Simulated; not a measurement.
# Structure relaxation of BaZn₁₃

Computed with DFT PBE, scalar-relativistic, plane waves, PAW. Cutoff 420 eV, Γ-centred k mesh, Gaussian smearing, no spin polarisation in the final step.

The start is a database structure of BaZn₁₃, space group Fm-3c (No. 226).

```xyz
28
Lattice="0.0000 6.1055 6.1055 6.1055 0.0000 6.1055 6.1055 6.1055 0.0000" Properties=species:S:1:pos:R:3 pbc="T T T"
Ba    9.1583    9.1583    9.1583
Ba    3.0528    3.0528    3.0528
Zn    2.1809    4.6447    6.1055
Zn    3.9246    6.1055    4.6447
Zn    7.5663    6.1055    2.1809
Zn    6.1055   10.0301    7.5663
Zn    7.5663    6.1055   10.0301
Zn    6.1055    7.5663    3.9246
Zn    4.6447    6.1055   10.0301
Zn    7.5663    8.2864    6.1055
Zn    6.1055    2.1809    7.5663
Zn    4.6447    8.2864    6.1055
Zn    7.5663    3.9246    6.1055
Zn    6.1055    4.6447    3.9246
Zn    8.2864    6.1055    4.6447
Zn    6.1055    2.1809    4.6447
Zn   10.0301    4.6447    6.1055
Zn    3.9246    6.1055    7.5663
Zn    6.1055    7.5663    8.2864
Zn    6.1055   10.0301    4.6447
Zn    6.1055    4.6447    8.2864
Zn    2.1809    7.5663    6.1055
Zn    4.6447    3.9246    6.1055
Zn    4.6447    6.1055    2.1809
Zn    8.2864    6.1055    7.5663
Zn   10.0301    7.5663    6.1055
Zn    6.1055    6.1055    6.1055
Zn    0.0000    0.0000    0.0000
```

Steps on the 6×6×6 mesh (28 atoms). 4 of 5 steps are shown, and the free energy counts from the last. Trial steps that were taken back and renewals of the plane-wave basis can be among the rows.

| step | ΔF (meV/atom) | V (Å³/atom) | P (GPa) | largest force component (eV/Å) |
| --- | --- | --- | --- | --- |
| 1 | 6.2 | 16.26 | 3.02 | 0.064 |
| 2 | 0.8 | 16.72 | 0.82 | 0.026 |
| 3 | 0.4 | 16.90 | 0.06 | 0.006 |
| 5 | 0.0 | 16.92 | 0.00 | 0.000 |

A final relaxation ran on a 6×6×6 mesh. The relaxed crystal, Fm-3c (No. 226):

Space group Fm-3c (No. 226). a = 12.374 Å, b = 12.374 Å, c = 12.374 Å, α = 90.00°, β = 90.00°, γ = 90.00°
```tsv
atom	site	symmetry	x	y	z
Ba	8a	432	0.7500	0.7500	0.7500
Zn	96i	m..	0.1786	0.8797	0.0000
Zn	8b	m-3.	0.5000	0.0000	0.0000
```

```json
{
 "Volume per atom": "16.92 Å³",
 "Density": "6.92 g/cm³",
 "Energy over the elements": "-0.18 eV/atom",
 "Gap on the 6×6×6 mesh": "0 eV (a metal)"
}
```

The zero of energy is the elements' standard structures at the same level; no fitted shifts are applied.

The final run used a 6×6×6 mesh on its 28-atom cell and 0.10 eV smearing. The k mesh leaves about 4 meV/atom of noise in metals.

Symmetry constrained the relaxation, so the result can be a saddle point.

Cost: 2 runs of about 12 core-minutes in all, on Arm Neoverse V2 (shared hosts).